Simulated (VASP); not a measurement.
Here is a VASP 6.6.1 calculation.

INCAR

```
ALGO = Normal
EDIFF = 1E-6
ENCUT = 520
GGA = PE
ISIF = 2
ISMEAR = 0
LASPH = True
LCHARG = False
LREAL = False
LWAVE = False
NBANDS = 20
NELM = 100
PREC = Accurate
SIGMA = 0.02
```

File KPOINTS:

```
k-points
0
Gamma
  9 9 4
```

Contents of POSCAR:

```
SnSeS
1.0
    3.7125109866      0.0000000000      0.0000000000
   -1.8562554933      3.2151288262      0.0000000000
    0.0000000000      0.0000000000      7.1119684418
Sn Se S
1 1 1
Direct
    0.3333333333      0.6666666667      0.0071139175
    0.0000000000      0.0000000000      0.7769698305
    0.6666666667      0.3333333333      0.2159172519
```

Potentials or basis: VASP PAW PBE potentials, release 64 (Sn_d, Se, S).

Run with:

```sh
$ cat potpaw_PBE.64/Sn_d/POTCAR potpaw_PBE.64/Se/POTCAR potpaw_PBE.64/S/POTCAR > POTCAR
$ mpirun -np 1 vasp_std > vasp.out
```

Task: What does it give for the band gap on the k mesh?

Result: 0.84 eV, indirect (least direct gap 1.37 eV).

Task: Estimate the largest force.

Result: 0.016 eV/Å.

Stress tensor (GPa, compression positive):
```
2.39 0.00 0.00
0.00 2.39 0.00
0.00 0.00 0.01
```

Caveat: spin-orbit coupling is left out, which moves the levels of the heavy elements; an odd mesh through Γ misses points on the zone boundary, where band edges often lie; this functional lacks dispersion, which binds the layers, so the pressure and a relaxed spacing across them are unreliable.

Time and hardware: the PBE single point behind this (3 atoms in its input) took 41 s (wall time) on one MPI rank of AMD EPYC 9R45 (Zen 5). The host was shared, so the time is rough.
